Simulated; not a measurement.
**Br: the effect of functional**

Crystal: Br.

```
Br
1.0
     3.34068   -2.30696    0.00000
     3.34068    2.30696    0.00000
     0.00000    0.00000    8.64389
Br
4
Direct
  0.36510 0.63490 0.39010
  0.13490 0.86510 0.89010
  0.63490 0.36510 0.60990
  0.86510 0.13490 0.10990
```

The cell isn't the ideal one: volume scaled by 0.98.

Alike in all runs:

- Program: an electronic-structure code
- Task: single point
- Potentials or basis: all-electron LAPW, scalar-relativistic
- Cutoff: 325 eV (chosen from the basis error)
- Basis error allowed: 0.002 eV/atom
- k mesh: 7 × 7 × 3
- Occupations: fermi-dirac, width 0.05 eV
- Spin: no spin polarisation

Problem. One run gave: gap on the mesh 1.91 eV; pressure 0.7 GPa; largest force 0.96 eV/Å. Which functional did it use?
A. PBEsol
B. LDA
C. r2SCAN

Solution. A.

```csv
functional,gap on the mesh (eV),pressure (GPa),largest force (eV/Å)
LDA,1.82,-0.7,0.93
PBEsol,1.91,0.7,0.96
r2SCAN,2.30,1.4,0.83
```

Caveats: an odd mesh through Γ misses points on the zone boundary, where band edges often lie.

Wall time of the runs with 4 atoms in the input: LDA single point, 31 s; PBEsol single point, 34 s; r2SCAN single point, 36 s. They ran on 2 threads of Arm Neoverse V2. The times give a sense of scale, and aren't a controlled comparison. The hosts were shared, so the times are rough. The program was a development build.
